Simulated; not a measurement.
AlP (F-43m): LDA against PBEsol and r²SCAN

```
Al P
1.0
     0.00000    2.71693    2.71693
     2.71693    0.00000    2.71693
     2.71693    2.71693    0.00000
Al P
1 1
Direct
  0.00000 0.00000 0.00000
  0.75000 0.75000 0.75000
```

This cell (20.06 Å³ an atom) was relaxed by PAW under LDA, and each functional gets its own cell relaxed so. Quantity: elastic moduli (Hill averages, relaxed ions; θ_D from sound speeds over directions).

Runs: (1) LDA, all-electron LAPW, scalar-relativistic; k mesh 8×8×8, strains of ±0.003, fixed occupations, basis error target 0.5 meV/atom. (2) PBEsol, all-electron LAPW, scalar-relativistic; k mesh 8×8×8, strains of ±0.008, fixed occupations, basis error target 1 meV/atom. (3) r²SCAN, all-electron LAPW, scalar-relativistic; k mesh 8×8×8, strains of ±0.005, fixed occupations, basis error target 1 meV/atom.

Under LDA: B = 89.6 GPa, G = 47.3 GPa, C11 = 132 GPa, C44 = 61.5 GPa, ν = 0.276, θ_D = 538 K.

Which way does PBEsol move the volume, and by how much?

a = 5.470 Å, 20.46 Å³ an atom: 2.0 % larger.

What does PBEsol give for these quantities?

```
quantity       LDA    PBEsol     change
       B  89.6 GPa  86.5 GPa       -4 %
       G  47.3 GPa  45.8 GPa       -3 %
     C11   132 GPa   128 GPa       -3 %
     C44  61.5 GPa  59.5 GPa       -3 %
       ν     0.276     0.275  under 1 %
     θ_D     538 K     531 K       -1 %
```

Which way does r²SCAN move the volume, and by how much?

a = 5.478 Å, 20.55 Å³ an atom: 2.5 % larger.

What does r²SCAN give for these quantities?

| quantity | LDA | r²SCAN | change |
| --- | --- | --- | --- |
| B | 89.6 GPa | 90.2 GPa | under 1 % |
| G | 47.3 GPa | 51.6 GPa | +9 % |
| C11 | 132 GPa | 137 GPa | +4 % |
| C44 | 61.5 GPa | 66.8 GPa | +9 % |
| ν | 0.276 | 0.260 | -6 % |
| θ_D | 538 K | 563 K | +5 % |

Keep in mind: constants at zero field, no piezoelectric stiffening.

Wall-clock times with 2 atoms in the input: PBEsol elastic-constant run, 1.8 min; r2SCAN elastic-constant run, 2.3 min; LDA elastic-constant run, 4.1 min. They ran on one thread of Arm Neoverse V1. Launch command: `dft run input.yaml --threads 1 --pin off --max-ram 2560MiB --backend cpu --events-out ev --progress --plain --runs-dir out`. This isn't a like-for-like benchmark. The hosts were shared with other jobs. The program was a development build.
